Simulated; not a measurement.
The calculation used DFT PBE, scalar-relativistic, plane waves, PAW. Settings: cutoff 420 eV, Γ-centred meshes spaced at most about 0.3 Å⁻¹, and about 0.25 Å⁻¹ or finer for metals (2π included), Gaussian smearing. Spin is collinear.

Temperature and zero-point effects are left out.

Question: Which of these relaxed structures of Co4Ge is the lowest in energy?
A.
(parallel moments up to 1.6 μB)
```
Ge Co
1.0
     1.31130    0.75708    9.89803
    -1.31130    0.75708    9.89803
     0.00000   -1.51416    9.89803
Ge Co
1 4
Cartesian
  0.0000 0.0000 0.0000
  0.0000 0.0000 11.9166
  0.0000 0.0000 23.7506
  0.0000 0.0000 5.9434
  0.0000 0.0000 17.7775
```

B.
(parallel moments up to 1.5 μB)
```
Ge Co
1.0
     4.26709    0.00000    0.00000
     0.00000    4.26709    0.00000
     0.00000    0.00000    4.26709
Ge Co
1 4
Direct
  0.00000 0.00000 0.00000
  0.50000 0.00000 0.00000
  0.00000 0.50000 0.00000
  0.00000 0.00000 0.50000
  0.50000 0.50000 0.50000
```

C.
(parallel moments up to 1.6 μB)
```
Ge Co
1.0
     0.00000    3.30568    3.30568
     3.30568    0.00000    3.30568
     3.30568    3.30568    0.00000
Ge Co
1 4
Direct
  0.00000 0.00000 0.00000
  0.12506 0.62498 0.62498
  0.62498 0.12506 0.62498
  0.62498 0.62498 0.12506
  0.62498 0.62498 0.62498
```

D.
(parallel moments up to 1.5 μB)
```
Ge Co
1.0
     3.76759    0.00000    0.00000
    -1.88379    3.26283    0.00000
     0.00000    0.00000    6.98354
Ge Co
1 4
Direct
  0.00000 0.00000 0.00000
  0.00000 0.00000 0.67752
  0.00000 0.00000 0.32248
  0.33333 0.66667 0.50000
  0.66667 0.33333 0.50000
```

Answer: A. The next of these, C, lies 0.34 eV/atom higher. Forms: A R-3m; C F-43m; D P6/mmm; B Pm-3m. Counting Co atoms around Ge (those within 1.25 times the shortest such distance or 1.15 times the sum of covalent radii): A has Ge 6; C has Ge 12; D has Ge 2; B has Ge 6. A holds Ge–Ge nets (shortest 2.62 Å) (bonds between like non-metal atoms; other contacts aren't counted). Origin: A, reached from a Materials Project cell; B, C and D, invented. Even the lowest of the cells shown lies +0.14 eV/atom against the elements.

Another magnetic order may lie lower. Cells relaxed within their symmetry can be saddle points. Some types were kept out of the candidates beforehand, so the set may lack a known form.
